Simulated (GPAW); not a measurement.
Runs of GPAW 26.7.0 on TiO2. It takes space group P4_2/mnm (No. 136, tetragonal). The conventional cell has a = 4.600 Å, b = 4.600 Å, c = 2.959 Å, α = 90.00°, β = 90.00°, γ = 90.00°. Around Ti (site symmetry mmm) lie 6 O at 1.95 to 1.98 Å. O (site symmetry m2m) is surrounded by 3 Ti at 1.95 to 1.98 Å. The cell is a database's computed one.

```tsv
task	level	potentials or basis	cell	k mesh	cutoff (eV)	maxiter	band path	band points	optimizer	fmax	other keys	gap on the mesh (eV)	pressure (GPa)	relaxed volume (Å³/atom)	largest force (eV/Å)
band structure	PW91	PAW data sets generated in the run's folder for this functional, pw	as given	4 × 4 × 6	800	150	GXMGZRAZ,XR,MA	60	-	-	-	1.87	(a)	-	0.02
single point	PBE	GPAW PAW data sets (gpaw-data 1.2.1), pw	as given	4 × 4 × 6	900	75	-	-	-	-	several, not listed	1.87	5.6	-	0.03
relaxation of cell and atoms	r2SCAN+D4	GPAW PAW data sets (gpaw-data 1.2.1), pw	relaxed	4 × 4 × 6	800	150	-	-	LBFGS	0.02 eV/Å	-	2.23	0.0	10.39	0.02
band structure	optB88-vdW	GPAW PAW data sets (gpaw-data 1.2.1), pw	as given	4 × 4 × 6	800	150	GXMGZRAZ,XR,MA	80	-	-	-	1.85	-	-	0.08
relaxation of cell and atoms	AM05	PAW data sets generated in the run's folder for this functional, pw	relaxed	4 × 4 × 6	800	150	-	-	BFGS	0.02 eV/Å	-	(b)	0.2	10.39	0.01
relaxation of cell and atoms	revPBE+D3(BJ)	the program's PAW data sets (release 1.2.1) made for this functional, pw	relaxed to 20 GPa	4 × 4 × 6	800	150	-	-	BFGS	0.05 eV/Å	-	1.98	20.1	-	0.02
single point	PBE	GPAW PAW data sets (gpaw-data 1.2.1), pw	as given	9 × 9 × 14	800	60	-	-	-	-	several, not listed	1.87	5.3	-	0.03
```

Alike in all rows: no spin polarisation; smearing fermi-dirac 0.05 eV.

Task: Fill in the values left out.

Result: (a) 4.5; (b) 1.86.

Caveats: the real-space grid changes only in steps as the cell moves (some runs); the PAW data sets were made with another functional, which shifts forces and pressure a little (some runs); an odd mesh through Γ misses points on the zone boundary, where band edges often lie (some runs).

Wall time of the runs with 6 atoms in the input: PW91 band structure, 55 s; optB88-vdW band structure, 1.9 min; PBE single point (2 runs), 31 s to 4.8 min each; revPBE+D3(BJ) cell relaxation, 5 min; r2SCAN+D4 cell relaxation, 5.5 min; AM05 cell relaxation, 9.1 min. They ran on one thread of AMD EPYC 7R13 (Zen 3) or AMD EPYC 9R45 (Zen 5). This isn't a like-for-like benchmark. The hosts were shared, so the times are rough.
